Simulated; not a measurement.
ZrSe₃ (P2_1/m), ideal shear of a crystal plane

Computed with DFT PBE+D3(BJ), scalar-relativistic, plane waves, PAW. Settings: plane waves to 420 eV, k-mesh 7×10×4 (Γ-centred), Gaussian smearing 0.15 eV. No spin polarisation. Energies are free energies at this smearing, counted from the undisturbed cell; pressure is positive in compression.

Zero of the scan (relaxed at this level; it needn't be the usual structure):

```yaml
crystal:
  lattice:
    - [-5.34547, 0.00000, -0.01275]
    - [0.00000, -3.71839, 0.00000]
    - [-1.19671, 0.00000, 9.26306]
  atoms:
    - { symbol: Zr, position: [0.28519, 0.75000, 0.33900] }
    - { symbol: Zr, position: [0.71481, 0.25000, 0.66100] }
    - { symbol: Se, position: [0.10721, 0.25000, 0.16011] }
    - { symbol: Se, position: [0.89279, 0.75000, 0.83989] }
    - { symbol: Se, position: [0.55305, 0.25000, 0.17051] }
    - { symbol: Se, position: [0.44695, 0.75000, 0.82949] }
    - { symbol: Se, position: [0.23693, 0.25000, 0.55617] }
    - { symbol: Se, position: [0.76307, 0.75000, 0.44383] }
```

The cut lies on the cell's a–b face, a (0 0 1) plane (indices in the standard cell, whose axes needn't be the Cartesian ones shown) of area 19.88 Å², between layers 2.97 Å apart. Vector c is tilted by f times 0·a + 1·b (length 3.718 Å) with the atoms' Cartesian places fixed: one unrelaxed fault a cell. The traction is dγ/du, the slope of γ against the slip u in Å. Some rows repeat others by symmetry and weren't run.

| f | γ (mJ/m²) | traction (GPa) |
| --- | --- | --- |
| 0.0000 | 0 | 0.0 |
| 0.1000 | 19 | 1.0 |
| 0.2000 | 72 | 1.7 |
| 0.3000 | 140 | 1.8 |
| 0.4000 | 198 | 1.2 |
| 0.5000 | 220 | 0.0 |
| 0.6000 | 198 | -1.2 |
| 0.8000 | 72 | -1.7 |

Question: Read off the first barrier and the stress needed to climb it, and compare with Frenkel's sinusoid.

Answer: The first sampled maximum lies at f = 0.500, a slip of 1.86 Å, with γ ≈ 220 mJ/m², which stands in for the unstable fault energy γ_us, and the steepest sampled slope before it is 1.8 GPa. A sinusoid γ = γ_us sin²(πu/λ) with its maximum there has λ = 3.72 Å and a largest slope πγ_us/λ = 1.9 GPa (1 mJ/m² per Å = 0.01 GPa).

Question: Is there a metastable fault on this line?

Answer: Apart from points where γ returns to about zero, no local minimum shows among the samples, so at this sampling the line offers no fault for a dislocation to split on; a fault can still lie off the line.

The cut is rigid; relaxing the faces lowers these energies and usually the stresses.

The gap closes along the scan, which can put kinks into the curve.

Cost: 6 runs of about 7.5 core-minutes in all, on AMD EPYC 7B13 (Zen 3) (shared hosts).